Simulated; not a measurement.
Tl2S, DFT, LDA, PAW with the program's default frozen-core files, scalar-relativistic, run on 1 thread of Intel(R) Xeon(R) Platinum 8488C (Sapphire Rapids) on a shared host.

The cell is COD entry 9012278, which may be a prediction rather than a measurement; nothing was relaxed. The listed cell was then made from it by scaling, straining or moving an atom.

Command: `dft run input.yaml --threads 1 --pin off --max-ram 3072MiB --backend cpu --events-out ev --progress --plain --runs-dir out`

```yaml
crystal:
  lattice:
    - [4.0901016179, 0.0, 0.0]
    - [-2.045050809, 3.5421319051, 0.0]
    - [0.0, 0.0, 6.1233702411]
  atoms:
    - { symbol: Tl, position: [0.3333333333, 0.6666666667, 0.7258] }
    - { symbol: Tl, position: [0.6666666667, 0.3333333333, 0.2742] }
    - { symbol: S, position: [0.0, 0.0, 0.0] }
kpoints:
  mp_grid: { grid: [8, 8, 5] }
scf:
  occupations: { method: fermi_dirac, width: 0.01 }
hamiltonian:
  xc: lda
  pseudopotentials: { kind: paw }
output:
  forces: true
  stress: true
  eigenvalues: true
  efg: { contact_densities: true }
```

Task: How large is the problem that the program sets up?

Result: 40 irreducible k-points, 1725 plane waves at Γ, 20 bands.

Task: Estimate the wall time and the peak memory.

Result: 3.9 s of wall time for 7 SCF iterations, with a peak of 0.44 GiB. Times on shared machines scatter by tens of per cent.

Task: And the same cell and mesh by full-potential LAPW, asked for forces, stress, eigenvalues, on the same hardware?

Result: 20 s, peak memory 0.45 GiB.
